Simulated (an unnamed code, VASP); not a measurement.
# Cross-check of As17C (C_As) between VASP and the unnamed code

One calculation is typed for both programs; each brings its own data sets. How far apart do they land? The cell is taken from a series of runs on this material, whose earlier steps may have relaxed, scaled, displaced or heated it; both programs get it as it stands.

Method: plane waves, with VASP 6.6.1 beside it; PBE, in the unnamed code.

## 1. Starting point

The cell holds 18 atoms: 17 As and 1 C. Cell: a = 10.816 Å, b = 10.816 Å, c = 13.000 Å, α = 90.0°, β = 90.0°, γ = 120.0°. It derives from As (As monolayer (from R-3m)), repeated 3×3×1. Vacuum lies along c. Nearest the centre at fractional (0.444, 0.556, 0.553): C18 at 0.93 Å, As9 at 2.41 Å, As10 at 2.41 Å, As16 at 2.41 Å, As17 at 3.54 Å, As11 at 3.54 Å, As15 at 3.54 Å, As4 at 3.55 Å.

## 2. The unnamed code: relaxation of the atoms, PBE

The unnamed code runs on its default PAW (the set named soft_2) files.

A relaxation sums small force errors into a geometry.

Contents of input.yaml:

```yaml
crystal:
  lattice:
    - [10.81644602, 0.0, 0.0]
    - [-5.40822301, 9.36731703, 0.0]
    - [0.0, 0.0, 13.0]
  atoms:
    - { symbol: As, position: [0.0, 0.0, 0.44651288] }
    - { symbol: As, position: [0.11479946, 0.22918666, 0.55080419] }
    - { symbol: As, position: [-0.00362047, 0.33152502, 0.44443984] }
    - { symbol: As, position: [0.11515373, 0.55259384, 0.55046744] }
    - { symbol: As, position: [0.0, 0.66666667, 0.44651288] }
    - { symbol: As, position: [0.11111111, 0.88888889, 0.55348712] }
    - { symbol: As, position: [0.33333333, 0.0, 0.44651288] }
    - { symbol: As, position: [0.44777667, 0.22934565, 0.55084313] }
    - { symbol: As, position: [0.34217321, 0.35098785, 0.44168539] }
    - { symbol: C, position: [0.44475012, 0.55588037, 0.48174013] }
    - { symbol: As, position: [0.34215788, 0.65793809, 0.44103087] }
    - { symbol: As, position: [0.44759925, 0.88456471, 0.55069588] }
    - { symbol: As, position: [0.66843077, 0.00349392, 0.44452425] }
    - { symbol: As, position: [0.77777778, 0.22222222, 0.55348712] }
    - { symbol: As, position: [0.66846036, 0.3315628, 0.44444893] }
    - { symbol: As, position: [0.77056, 0.55268181, 0.55037669] }
    - { symbol: As, position: [0.64924691, 0.65800964, 0.4406865] }
    - { symbol: As, position: [0.77025381, 0.88438097, 0.55058277] }
basis:
  ecutwfc: 420
  xc_grid: 2
hamiltonian:
  xc: pbe
kpoints:
  mp_grid: { grid: [2, 2, 1] }
magnetization:
  spin_polarized: true
  initial_magnetization: 1
  spin_locking: { lock_magnetization: hard }
scf:
  occupations: { method: fermi_dirac, width: 0.01 }
  max_iter: 100
output:
  forces: true
relax:
  f_tol: 0.05
  max_steps: 12
  escape_saddle: false
```

Command:

```sh
$ dft run input.yaml --threads 4 --pin off --max-ram 15073MiB --backend cpu --events-out ev --progress --plain --runs-dir out
```

Numbers of over 12 decimals in the logs are rounded to 6 here.

The log of the run:

```text
The last accepted step is kept in <dir> (removed where the run ends without a failure and the disk answers)
Engine: dft, aarch64-unknown-linux-gnu
Pseudopotentials: kind: paw
Pseudopotential: As, paw, valence charge 15, recommended cutoff 420 eV (normal), As.paw
Pseudopotential: C, paw, valence charge 4, recommended cutoff 420 eV (normal), C.paw
Functional definition: PBE
  parameter kappa = 0.804
  parameter beta = 0.066725
  exchange = pbe_x(kappa = kappa, mu = beta*pi^2/3)
  correlation = pbe_c(beta = beta)
Crystal: 18 atoms, lattice volume = 1317.174 Å³
Basis set: ecut = 420 eV, 25795 PW (Γ), exchange–correlation on 150×150×180 points (8 copies of the dense FFT grid, shifted against one another)
Bands: 156, of which v1, the nominal top of the filled ones, is band 130 counted from 1 (129 counted from 0)
Symmetry: 1 space group operations
Space group: P1 (ITA 1), of the structure as read, at distance tolerance 1.1e-4 Å
Magnetic group: BNS 1.1 (UNI 1), of the structure as read, at distance tolerance 1.1e-4 Å
k-points: 4
Non-local potential: As, projectors of the file, l = 0: 2, l = 1: 2, l = 2: 3, l = 3: 1
Non-local potential: C, projectors of the file, l = 0: 2, l = 1: 2, l = 2: 1
PAW form: soft (Blöchl's): semilocal exchange-correlation on the pseudo side does not see the compensation charge
PAW one-centre angular grid: As, 590 points (default); XC on 64 Gauss nodes
PAW one-centre angular grid: C, 110 points (default); XC on 64 Gauss nodes
Initial density: superposition of atomic densities (neutral atoms: chi_scale 0, normalization atom)
Starting moments: Σ|m| = 1 μB on 18 of 18 sites
Initial wavefunctions: pseudopotential atomic-orbital guess
Functional: x = pbe(κ = 0.804, μ = 0.219515), c = pbe(β = 0.066725)
SCF iter   1: F=—  HF=-82803.407498 eV  |F-HF|=—  |Δ(HF+E_count)|=         —  Δρ=1.25e-2 (↑1.25e-2 ↓1.05e-2)  dr2=9.46e0  dr2_m=1.10e-1  M=1.000 μB ∫|m|=1.007 μB  β_m=0.30  ethr=3.10e-3  ⟨swp⟩=6.0  Hψ=4574  notcnv=0  defer=6
preconditioner: auto → Resta (q_TF=auto, 2.080 Å⁻¹)  ε∞=2.2  [insulator: Δε(μ)=0.192 eV  Ē_g=8.852 eV  σ=0.010 eV  W_gap=1.00  n_scr=224 (ndim 8)  ℏωp=9.7 eV  f_vac=0.614  D(μ)=0.00/eV (n_scr^D=0)  ε∞_Penn≈2.2  vacuum switching on, ρ_ref=5.7e-3 e/Å³]
spin=Collinear: Resta preconditioning applied to the charge; magnetization (m = ρ↑ − ρ↓) channel mixes plain (no charge-response kernel on spin).
SCF iter   2: F=—  HF=-82802.046608 eV  |F-HF|=—  |Δ(HF+E_count)|=    1.36e0  Δρ=6.70e-3 (↑6.29e-3 ↓6.70e-3)  dr2=1.61e0  dr2_m=8.43e-2  M=1.000 μB ∫|m|=1.011 μB  β_m=0.34  ethr=3.10e-3  ⟨swp⟩=3.0  Hψ=1799  notcnv=0  defer=135
SCF iter   3: F=—  HF=-82801.937595 eV  |F-HF|=—  |Δ(HF+E_count)|=   1.09e-1  Δρ=4.48e-3 (↑4.48e-3 ↓4.46e-3)  dr2=6.92e-1  dr2_m=4.55e-2  M=1.000 μB ∫|m|=1.034 μB  β_m=0.63  ethr=6.22e-4  ⟨swp⟩=2.0  Hψ=1346  notcnv=0  defer=148
SCF iter   4: F=—  HF=-82801.941717 eV  |F-HF|=—  |Δ(HF+E_count)|=   4.12e-3  Δρ=1.00e-3 (↑1.00e-3 ↓8.95e-4)  dr2=1.71e-1  dr2_m=2.60e-3  M=1.000 μB ∫|m|=1.128 μB  β_m=0.53  ethr=2.67e-4  ⟨swp⟩=3.0  Hψ=1621  notcnv=0  defer=148
SCF iter   5: F=—  HF=-82801.918530 eV  |F-HF|=—  |Δ(HF+E_count)|=   2.32e-2  Δρ=4.61e-4 (↑3.89e-4 ↓4.61e-4)  dr2=8.83e-3  dr2_m=1.16e-3  M=1.000 μB ∫|m|=1.147 μB  β_m=0.56  ethr=6.61e-5  ⟨swp⟩=3.0  Hψ=1579  notcnv=0  defer=151
SCF iter   6: F=—  HF=-82801.920612 eV  |F-HF|=—  |Δ(HF+E_count)|=   2.08e-3  Δρ=2.55e-4 (↑2.55e-4 ↓2.53e-4)  dr2=2.65e-3  dr2_m=4.80e-4  M=1.000 μB ∫|m|=1.159 μB  β_m=0.59  ethr=3.41e-6  ⟨swp⟩=2.8  Hψ=1665  notcnv=0  defer=151
SCF iter   7: F=—  HF=-82801.921615 eV  |F-HF|=—  |Δ(HF+E_count)|=   1.00e-3  Δρ=1.16e-4 (↑1.16e-4 ↓1.11e-4)  dr2=2.60e-4  dr2_m=1.25e-4  M=1.000 μB ∫|m|=1.170 μB  β_m=0.61  ethr=1.02e-6  ⟨swp⟩=2.0  Hψ=1514  notcnv=0  defer=151
SCF iter   8: F=—  HF=-82801.921873 eV  |F-HF|=—  |Δ(HF+E_count)|=   2.58e-4  Δρ=4.67e-5 (↑4.67e-5 ↓4.06e-5)  dr2=3.23e-5  dr2_m=2.04e-5  M=1.000 μB ∫|m|=1.177 μB  β_m=0.63  ethr=1.00e-7  ⟨swp⟩=2.0  Hψ=1505  notcnv=0  defer=151
SCF iter   9: F=—  HF=-82801.921903 eV  |F-HF|=—  |Δ(HF+E_count)|=   3.05e-5  Δρ=1.94e-5 (↑1.79e-5 ↓1.94e-5)  dr2=6.04e-6  dr2_m=3.42e-6  M=1.000 μB ∫|m|=1.180 μB  β_m=0.67  ethr=1.25e-8  ⟨swp⟩=4.0  Hψ=3444  notcnv=0
SCF iter  10: F=—  HF=-82801.921908 eV  |F-HF|=—  |Δ(HF+E_count)|=   4.61e-6  Δρ=1.01e-5 (↑5.97e-6 ↓1.01e-5)  dr2=1.90e-6  dr2_m=6.16e-7  M=1.000 μB ∫|m|=1.182 μB  β_m=0.64  ethr=2.33e-9  ⟨swp⟩=3.0  Hψ=3247  notcnv=0
[...]
SCF 1 converged in 11 iterations: F = -82801.921908 eV  dr2 = 1.45e-6
  greatest PAW one-centre occupation: 0.999 electrons in one spin orbital (limit 2), on the As atom at site 8 (counted from 0), in its partial waves of l = 2
relax step   1: F+E_penalty+E_count = -82801.92190755 eV  Δ(F+E_penalty+E_count) = +0.000e0 eV  max|allowed force component| = 9.712e-2 eV/Å  Δτ_max = 0.0000 Å  (11 SCF iters, dr2 threshold 6.25e-5 eV, accepted)
Initial density: handed on by an earlier stage of this run
Starting moments: Σ|m| = 1 μB on 18 of 18 sites; this step starts from the density that it was given
Initial wavefunctions: those handed on with the density
[...]
SCF iter   4: F=—  HF=-82801.922921 eV  |F-HF|=—  |Δ(HF+E_count)|=   1.09e-5  Δρ=1.25e-5 (↑1.04e-5 ↓1.25e-5)  dr2=6.92e-6  dr2_m=5.39e-7  M=1.000 μB ∫|m|=1.182 μB  β_m=0.62  ethr=4.61e-8  ⟨swp⟩=2.0  Hψ=1365  notcnv=0  defer=151
SCF iter   5: F=—  HF=-82801.923063 eV  |F-HF|=—  |Δ(HF+E_count)|=   1.42e-4  Δρ=5.34e-6 (↑5.34e-6 ↓5.10e-6)  dr2=3.67e-6  dr2_m=1.02e-7  M=1.000 μB ∫|m|=1.182 μB  β_m=0.53  ethr=2.67e-9  ⟨swp⟩=2.0  Hψ=1453  notcnv=0  defer=151
SCF iter   6: F=—  HF=-82801.923063 eV  |F-HF|=—  |Δ(HF+E_count)|=   2.53e-7  Δρ=2.58e-6 (↑2.58e-6 ↓2.55e-6)  dr2=2.51e-7  dr2_m=4.23e-8  M=1.000 μB ∫|m|=1.182 μB  β_m=0.60  ethr=1.42e-9  ⟨swp⟩=2.0  Hψ=1317  notcnv=0  defer=151
iter 7 did not close the SCF: its close was put off for a magnetic moment that had not settled (scf_convergence_deferred on its scf_iter line)
SCF iter   7: F=-82801.923063 eV  HF=-82801.923063 eV  |F-HF|=6.40e-10  |Δ(HF+E_count)|=   1.39e-7  Δρ=1.17e-6 (↑1.12e-6 ↓1.17e-6)  dr2=4.14e-8  dr2_m=9.28e-9  M=1.000 μB ∫|m|=1.182 μB  β_m=0.59  ethr=3.86e-11  ⟨swp⟩=4.0  Hψ=3704  notcnv=0
iter 8 did not close the SCF: its close was put off for a magnetic moment that had not settled (scf_convergence_deferred on its scf_iter line)
SCF iter   8: F=-82801.923063 eV  HF=-82801.923063 eV  |F-HF|=1.59e-9  |Δ(HF+E_count)|=   2.76e-8  Δρ=3.69e-7 (↑3.69e-7 ↓3.60e-7)  dr2=2.72e-9  dr2_m=1.19e-9  M=1.000 μB ∫|m|=1.182 μB  β_m=0.66  ethr=1.60e-11  ⟨swp⟩=2.0  Hψ=3859  notcnv=0
SCF iter   9: F=-82801.923063 eV  HF=-82801.923063 eV  |F-HF|=2.10e-9  |Δ(HF+E_count)|=   4.06e-9  Δρ=1.98e-7 (↑1.47e-7 ↓1.98e-7)  dr2=2.91e-9  dr2_m=1.66e-10  M=1.000 μB ∫|m|=1.182 μB  ethr=1.05e-12  ⟨swp⟩=1.0  Hψ=2758  notcnv=0
SCF 2 converged in 9 iterations: F = -82801.923063 eV  dr2 = 2.91e-9
relax step   2: F+E_penalty+E_count = -82801.92306283 eV  Δ(F+E_penalty+E_count) = -1.155e-3 eV  max|allowed force component| = 3.330e-2 eV/Å  Δτ_max = 0.0206 Å  (9 SCF iters, accepted)
SCF converged after 9 iterations
Stability checked in part: among states of this total moment the steps that led to this state did not find it unstable. No probe was made; neither looks for a lower state of another moment (fixed_total_moment; see scf.lower_state_search)
Magnetization: 1.0000 μB (130.0000 up, 129.0000 down)
Absolute magnetization: 1.1855 μB (∫|ρ↑−ρ↓|, with the PAW one-centre terms)
Spin contamination: 0.0067 ħ² per cell (⟨S²⟩ above its minimum at these occupations)
Per-site moments (μB) at R_I (Å): [(-0.00381594, 1.030058), (0.027983, 1.026597), (0.00339449, 1.026597), (0.028103, 1.026734), (-0.00382579, 1.030385), (0.00198217, 1.029929), (-0.00380786, 1.029929), (0.027953, 1.026599), (0.00568219, 0.820296), (0.328596, 0.820296), (0.00576982, 0.820452), (0.028082, 1.026693), (0.00347823, 1.026693), (0.00936006, 1.030605), (0.00342548, 1.026599), (0.028210, 1.026803), (0.00584923, 0.820468), (0.028216, 1.026757)]
Free energy (F): -82801.923063 eV
Harris-Foulkes:  -82801.923063 eV  (|F-HF|=2.10e-9)
Internal energy: -82801.923063 eV  (E = F + TS)
E sigma→0 (E₀):  -82801.923063 eV
Fermi energy:    -0.481279 (↑ -0.070084, ↓ -0.827322) eV
--- Per-component energies (eV) ---
  E_band       = -6711.666094
  E_kinetic    = 1814.378264
  E_local      = -108512.648174  (includes V_loc(G=0)·N_el)
  E_nonlocal   = -11374.677731
  E_hartree    = 54399.142546
  E_xc         = -1383.754595
  E_vxc        = -1390.081690  (∫ρ·V_xc dr)
  E_paw        = -31287.634120  (= ΣΔE_a)
  E_vpaw       = 3953.077748  (= ΣTr[D̂ρ^β])
  E_aug_tail   = 0.000131  (compensation charges beyond the density's cutoff)
  E_ewald      = 13543.270616
  E_smearing   = -0.000000  (= −TS)
  E_closure    = -0.000000  (closes the sum)
  Σ components = -82801.923063   (vs F -82801.923063, Δ=0.00e0)
--- Forces (eV/Å), atoms counted from 1 ---
  atom   1  As    -0.01793782     0.00297360    -0.02556818
  atom   2  As    -0.00126871     0.01911024     0.00345737
  atom   3  As    -0.02854434    -0.00951420     0.00333562
  atom   4  As     0.01652450    -0.00679486    -0.00225935
  atom   5  As    -0.00300511    -0.02149085    -0.01278536
  atom   6  As    -0.00182600    -0.00597677     0.02994235
  atom   7  As     0.01511554     0.00470592    -0.02785228
  atom   8  As     0.00505022     0.02442627     0.01061759
  atom   9  As    -0.00531767     0.00310503    -0.00032669
  atom  10  C      0.00800831     0.02085207     0.00930810
  atom  11  As    -0.00875096    -0.01263402    -0.00509710
  atom  12  As     0.03330423    -0.00883072     0.02268813
  atom  13  As     0.00331077     0.03084373     0.00210352
  atom  14  As    -0.00214759    -0.00636339    -0.02825922
  atom  15  As     0.03055272    -0.00680284     0.00355328
  atom  16  As    -0.01972165    -0.01190917     0.00509187
  atom  17  As     0.00932178    -0.00590054    -0.01070183
  atom  18  As    -0.03266824    -0.00979972     0.02273859
  max |Σ_I F_I| component: 1.36e-5 eV/Å
--- Relaxed structure (2 steps of the walk, 2 accepted, 0 SCFs on fresh bases) ---
  F+E_penalty+E_count = -82801.92306283 eV   max|allowed force component| = 3.330e-2 eV/Å
  atoms:
    - { symbol: As, position: [0.00132144, -0.000560657, 0.446958] }
    - { symbol: As, position: [0.115254, 0.228891, 0.550491] }
    - { symbol: As, position: [-0.00330589, 0.331557, 0.444685] }
    - { symbol: As, position: [0.115208, 0.552989, 0.550321] }
    - { symbol: As, position: [0.00111948, 0.668594, 0.446894] }
    - { symbol: As, position: [0.111208, 0.888981, 0.555070] }
    - { symbol: As, position: [0.331470, -0.000700577, 0.446913] }
    - { symbol: As, position: [0.446896, 0.228773, 0.550350] }
    - { symbol: As, position: [0.341895, 0.350511, 0.440808] }
    - { symbol: C, position: [0.444171, 0.555240, 0.481273] }
    - { symbol: As, position: [0.342032, 0.657846, 0.440741] }
    - { symbol: As, position: [0.446800, 0.884860, 0.549977] }
    - { symbol: As, position: [0.668364, 0.00352528, 0.444504] }
    - { symbol: As, position: [0.777823, 0.222294, 0.554518] }
    - { symbol: As, position: [0.668171, 0.331453, 0.444597] }
    - { symbol: As, position: [0.771232, 0.553036, 0.550095] }
    - { symbol: As, position: [0.648922, 0.657757, 0.440748] }
    - { symbol: As, position: [0.771384, 0.884882, 0.549895] }
```

Elapsed: 47 s, on 4 threads of Arm Neoverse V2, shared host; peak memory 4 GiB.

[end of part 1 of 2]

[Lines on the potential files, build, host, timing and source positions are cut from VASP's logs without a mark.]

[Logs are printed without paths, hosts, clocks, repeated set-up lines and the standing remarks that a program may print on its own settings, such as how far it seeks lower states.]

[Hosts, paths, dates, database ids (printed as entryN), source tags and the programs' standing remarks are cut or masked in the printed files.]

[VASP runs that did not converge can be left out without a line of their own.]
